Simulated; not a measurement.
HgS:

```
CELL_PARAMETERS angstrom
0.00000 2.79076 2.79076
2.79076 0.00000 2.79076
2.79076 2.79076 0.00000
ATOMIC_POSITIONS crystal
Hg 0.00000 0.00000 0.00000
S 0.50000 0.50000 0.50000
```

Measurements of this composition are mostly on another form, of space group No. 152.

Base run:

```yaml
Program: an electronic-structure code
Functional: revPBE
Potentials_or_basis: built-in PAW
Cutoff: "420 eV (not typed: the program's choice for these potentials)"
k_mesh: 8 × 8 × 8
Occupations: fermi-dirac, width 0.05 eV
Spin: no spin polarisation
```

Its results: band gap on the k mesh none (metal or under the smearing width); pressure 1.2 GPa.

Q: The run is repeated on the same cell with these changes: functional from revPBE to RPBE. What comes out?

A: Band gap on the k mesh none (metal or under the smearing width); pressure 1.9 GPa.

Caveats: spin-orbit coupling is left out, which moves the levels of the heavy elements; the PAW data sets come from PBE, with cores solved anew for the run's functional, which leaves a small shift of forces and pressure.

Wall time of the runs with 2 atoms in the input: revPBE band structure, 1.9 s; RPBE band structure, 2 s. They ran on 2 threads of AMD EPYC 7R43 (Zen 3). The times give a sense of scale, and aren't a controlled comparison. The hosts were shared, and the program was a development build.
